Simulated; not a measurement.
**CO on several surfaces: where does it stick?**

Plane-wave DFT, PBE+D3(BJ), scalar-relativistic PAW potentials, cutoff 420 eV, no spin-orbit coupling; no spin polarisation. One CO on the relaxed slab of each surface, relaxed from 2 starts; the lowest end is kept. E_ads counts from the clean slab and the free molecule, negative is bound, no zero-point or thermal terms.

| surface | area per molecule (Å²) | slab thickness (Å) |
| --- | --- | --- |
| W (Im-3m)(110), top plane W | 28 | 4.5 |
| WC (P-6m2)(100), top plane W | 33 | 5.9 |
| TiO₂ (P4_2/mnm)(110), top plane O | 39 | 5.8 |

Order the surfaces by binding, and say what becomes of the molecule.

```csv
surface,E_ads (eV),ends as,lowest atom over the slab (Å)
"WC (P-6m2)(100), top plane W",-2.25,one piece,1.76
"W (Im-3m)(110), top plane W",-1.90,one piece,1.69
"TiO₂ (P4_2/mnm)(110), top plane O",-0.17,one piece,1.97
```

What does that mean for selective growth or etching at 500 K?

Where it stays in one piece the residence time is τ = 10⁻¹³ s × exp(−E_ads/k_BT): WC (P-6m2)(100), top plane W 10^10 s, W (Im-3m)(110), top plane W 10^6 s, TiO₂ (P4_2/mnm)(110), top plane O 10^-11 s. Times of over a second mean that it doesn't desorb within a process step: it stays, reacts or is displaced. The spread of 2.08 eV between the strongest and the weakest surface is 48 k_BT, which favours WC (P-6m2)(100), top plane W. Selectivity in a process also hangs on barriers, coverage, defects and the groups that really cover the surface; few starts were tried, so lower ends can exist.

Spin-orbit coupling, left out, matters for the members with heavy elements. Slabs are thin, meshes coarse (errors of a tenth or two of an eV), and their faces ideal or simply closed, not reconstructed as in a reactor.

Cost: about 160 core-minutes for the runs cited, on AMD EPYC 7R43 (Zen 3), Intel Xeon Platinum 8259CL (Skylake/Cascade Lake) (shared hosts).